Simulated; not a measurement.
¹⁷O NMR of the central transition in CaTiO₃

Cell: a computed structure from the Materials Project (it need not be an observed phase), atoms as given.

Space group Cmcm (No. 63); a = 7.6126, b = 7.6929, c = 7.6851 Å.

| site | Wyckoff | site symmetry | x | y | z |
| --- | --- | --- | --- | --- | --- |
| Ca1 | 4c | m2m | 0.5000 | 0.9856 | 0.2500 |
| Ca3 | 4c | m2m | 0.5000 | 0.4891 | 0.2500 |
| Ti | 8d | -1 | 0.2500 | 0.2500 | 0.5000 |
| O9 | 8g | ..m | 0.7049 | 0.7552 | 0.2500 |
| O13 | 8f | m.. | 0.5000 | 0.2088 | 0.0440 |
| O17 | 8e | 2.. | 0.2058 | 0.0000 | 0.0000 |

One atom of each set is listed; the run and its k-mesh use a cell of 20 atoms with edges of 5.41, 5.41, 7.69 Å.

The numbers come from a DFT calculation (PBE, plane waves and PAW, scalar-relativistic, 420 eV cutoff, Γ-centred 4×4×3 k-points, Fermi–Dirac smearing 0.02 eV).

¹⁷O has I = 5/2 and Q = -25.58 mb (Pyykkö 2018); at 9.4 T its Larmor frequency is ν₀ = 54.3 MHz. Only the quadrupole interaction is simulated: positions count from each site's isotropic chemical shift, and J coupling is left out, as are shift anisotropy and dipolar coupling, which fast spinning averages.

Problem. What does the ¹⁷O spectrum (fast magic-angle spinning) show for each site?

Solution. 

```json
{"site": "O9", "first shell": "2 Ti at 1.95 Å, 1 Ca at 2.36 Å; also 3 Ca at 2.57–3.06 Å", "C_Q (MHz)": "-0.703", "η": "0.77", "P_Q (MHz)": "0.768", "δ_QIS (ppm)": "-1.20", "breadth (kHz)": "0.149"}
{"site": "O13", "first shell": "2 Ti at 1.96 Å, 1 Ca at 2.34 Å; also 3 Ca at 2.67–3.24 Å", "C_Q (MHz)": "1.02", "η": "0.62", "P_Q (MHz)": "1.09", "δ_QIS (ppm)": "-2.40", "breadth (kHz)": "0.302"}
{"site": "O17", "first shell": "2 Ti at 1.95 Å, angle 160°; also 4 Ca at 2.48–2.95 Å", "C_Q (MHz)": "-0.666", "η": "0.25", "P_Q (MHz)": "0.673", "δ_QIS (ppm)": "-0.923", "breadth (kHz)": "0.114"}
```

δ_QIS = −(ν_Q²/30ν₀²)[I(I+1) − 3/4](1 + η²/3) × 10⁶ ppm with ν_Q = 3|C_Q|/[2I(2I−1)]; it falls as 1/B₀² in ppm, and the breadth as 1/B₀ in kHz.

At O17 V_zz points along the line of its two bonds (within 11°).

The run took 30 s of wall time (26 s of CPU time) and 0.63 GiB at its peak, on 1 thread of Arm Neoverse V2 (aarch64; 8 cores open to the job, memory cap 2.5 GiB, no GPU), a shared host with a load of 1.8 a core.
